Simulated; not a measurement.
Runs of the program on InP. The structure is cubic, space group Fm-3m (No. 225). The conventional cell has a = 5.538 Å, b = 5.538 Å, c = 5.538 Å, α = 90.00°, β = 90.00°, γ = 90.00°. In (site symmetry m-3m) is surrounded by 6 P at 2.77 Å. P (site symmetry m-3m) is surrounded by 6 In at 2.77 Å. Measurements of this composition are mostly on another form, of space group No. 216.

```tsv
task	level	cutoff (eV)	pressure (GPa)	V0 of scaled cells (Å³/atom)	B0 (GPa)
equation of state	r2SCAN	-	-	20.70	85
equation of state	PBEsol	-	-	20.31	85
band structure	PBEsol	195	-3.4	-	-
band structure	PBE	195	(b)	-	-
band structure	LDA	196	(a)	-	-
```

Alike in all rows: potentials or basis all-electron LAPW, scalar-relativistic; no spin polarisation; cell as given; k mesh 8 × 8 × 8; smearing fermi-dirac 0.05 eV; basis error allowed 0.001 eV/atom.

Estimate the missing entries.

(a) -5.1; (b) 0.0.

Run times: 5 timed runs behind this (inputs of 2 atoms) needed 11 to 93 s of wall time each (median 11 s), on one thread of AMD EPYC 7R43 (Zen 3). The hosts were shared with other jobs. The program was a development build.
